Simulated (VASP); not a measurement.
## Li3ClO under changes of volume

One of the cells (11.314 Å³/atom); the others are scaled copies at fixed shape and fractional positions:

```
Cl O Li
1.0
     3.83882    0.00000    0.00000
     0.00000    3.83882    0.00000
     0.00000    0.00000    3.83882
Cl O Li
1 1 3
Direct
  0.00000 0.00000 0.00000
  0.50000 0.50000 0.50000
  0.50000 0.50000 0.00000
  0.50000 0.00000 0.50000
  0.00000 0.50000 0.50000
```

The cell comes from a database or a generator and needn't be the stable form of this composition.

* Program: VASP 6.6.1
* Functional: PBEsol
* Potentials or basis: VASP PAW PBE potentials, release 64 (Cl, O, Li_sv)
* Cutoff: 520 eV
* k mesh: 6 × 6 × 6
* Occupations: gaussian, width 0.02 eV
* Spin: no spin polarisation

```tsv
volume (Å³/atom)	energy over the lowest point (meV/atom)	gap on the mesh (eV)
10.862	4.46	4.78
11.088	?	?
11.314	0.00	4.75
11.540	0.32	4.73
11.767	2.06	4.70
```

Task: What does the run at 11.088 Å³/atom give?

Result: Energy over the lowest point 1.34 meV/atom; gap on the mesh 4.76 eV.

Worked out: A Birch-Murnaghan fit of order 2 (a polynomial in V^(-2/3)) to the other rows has its minimum at 11.38 Å³/atom with B0 = V·E''(V) = 56 GPa. It gives 1.34 meV/atom at 11.088 Å³/atom, against the run's 1.34. A straight line through the other rows of the gap, of slope -0.968 eV per unit of ln V, gives 4.76 eV, against the run's 4.76.

Energies are extrapolated to zero smearing.

Caveats: the cutoff is under 1.25 times the usual one of these potentials, so pressure, stress and relaxed cells hold a basis-set (Pulay) error; the PAW data sets were made with another functional, which shifts forces and pressure a little.

A mesh can miss the band edges.

Timing: 5 timed runs behind this (PBEsol equation of state; inputs of 5 atoms) took 13 to 19 s of wall time each (median 17 s), on 2 MPI ranks of Intel Xeon Platinum 8259CL (Skylake/Cascade Lake). Launch command: `mpirun -np 2 vasp_std > vasp.out`. The hosts were shared with other jobs, which can slow a run.
